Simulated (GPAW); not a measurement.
A run of GPAW 26.7.0:

run.py

```python
from ase.filters import FrechetCellFilter
from ase.io import read, write
from ase.optimize import BFGS
from gpaw import GPAW, PW

atoms = read('POSCAR')

calc = GPAW(mode=PW(600),
            xc='LDA',
            kpts={'size': (8, 8, 4), 'gamma': True},
            occupations={'name': 'fermi-dirac', 'width': 0.05},
            nbands=24,
            convergence={'density': 1e-05, 'forces': 0.0001},
            maxiter=150,
            txt='gpaw.txt')
atoms.calc = calc
opt = BFGS(FrechetCellFilter(atoms), trajectory='relax.traj', logfile='-')
done = opt.run(fmax=0.02, steps=40)
calc.write('gs.gpw')
write('result.traj', atoms)
print('Converged:', done)
print('Cell:', atoms.cell.cellpar().round(4))
print('Volume:', round(atoms.get_volume(), 4))
print(atoms.get_scaled_positions().round(5))
```

Contents of POSCAR:

```
HfTe2
1.0
    3.9924001523      0.0000000000      0.0000000000
   -1.9962000762      3.4575199540      0.0000000000
    0.0000000000      0.0000000000      7.0323627100
Hf Te
1 2
Direct
    0.0000000000      0.0000000000      0.0000000000
    0.6666666667      0.3333333333      0.7526993500
    0.3333333333      0.6666666667      0.2473006500
```

Potentials or basis: the program's PAW data sets (release 1.2.1) made for this functional, pw.

Run with:

```console
$ OMP_NUM_THREADS=1 python run.py
```

Hardware: 1 thread of Arm Neoverse V2, on a shared host.

Question: Estimate the wall time of this run.

Answer: Run time: 7.2 min on 1 thread of Arm Neoverse V2, on a shared host, peak memory 0.35 GiB. Counts: scf iterations 134, plane waves 3258, bands 24, k points 35, ion steps 12.
